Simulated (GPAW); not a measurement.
Write an ASE script for GPAW 26.7.0 that does the following.

```yaml
Task: band structure
Functional: RPBE
Potentials_or_basis: the program's PAW data sets (release 1.2.1) made for this functional
Cutoff: 800 eV
Basis: pw
k_mesh: 10 × 10 × 10
Occupations: fermi-dirac, width 0.05 eV
Spin: no spin polarisation
Maxiter: 150
Band_path: GXYSGZS1NPY1Z,XP
Band_points: 60
```

The structure of BaO2 lies in BaO2.xyz:

```xyz
3
Lattice="-1.9008000000 1.9008000000 3.3893000000 1.9008000000 -1.9008000000 3.3893000000 1.9008000000 1.9008000000 -3.3893000000" Properties=species:S:1:pos:R:3 pbc="T T T"
Ba     0.0000000000      0.0000000000      0.0000000000
O      0.0000000000      0.0000000000      4.1302009800
O      0.0000000000      0.0000000000      2.6483990200
```

The input as run:

run.py

```python
from ase.dft.bandgap import bandgap
from ase.io import read, write
from ase.units import GPa
from gpaw import GPAW, PW

atoms = read('BaO2.xyz')

calc = GPAW(mode=PW(800),
            xc='RPBE',
            kpts={'size': (10, 10, 10), 'gamma': True},
            occupations={'name': 'fermi-dirac', 'width': 0.05},
            nbands=21,
            convergence={'density': 1e-05, 'energy': 1e-05},
            maxiter=150,
            txt='gpaw.txt')
atoms.calc = calc
energy = atoms.get_potential_energy()
forces = atoms.get_forces()
stress = atoms.get_stress()
calc.write('gs.gpw')
write('result.traj', atoms)
print(f'Energy: {energy:.6f} eV')
print('Forces (eV/A):')
print(forces.round(4))
print('Stress (GPa):', (stress / GPa).round(3))
print('Fermi level:', round(calc.get_fermi_level(), 4), 'eV')
print(f'Gap: {bandgap(calc)[0]:.4f} eV, direct: {bandgap(calc, direct=True)[0]:.4f} eV')

path = atoms.cell.bandpath('GXYSGZS1NPY1Z,XP', npoints=60, eps=1e-4)
bs_calc = calc.fixed_density(kpts=path, symmetry='off', nbands=33,
                             convergence={'bands': 'CBM+6.0', 'eigenstates': 1e-6}, txt='bands.txt')
bs = bs_calc.band_structure()
bs.write('bs.json')
print(f'Gap on the path: {bandgap(bs_calc)[0]:.4f} eV')
```

Potentials or basis: the program's PAW data sets (release 1.2.1) made for this functional, pw.

Run with:

```bash
$ OMP_NUM_THREADS=1 python run.py
```

It gave:

```yaml
Pressure: 7.6 GPa
Largest_force: 0.260 eV/Å
Band_gap_on_the_k_mesh: 2.34 eV, direct
Band_gap_along_the_path: 2.34 eV, direct
```

Caveat: spin-orbit coupling is left out, which moves the levels of the heavy elements.

It took 5.5 min on 1 thread of Arm Neoverse N1, on a shared host, peak memory 0.45 GiB.
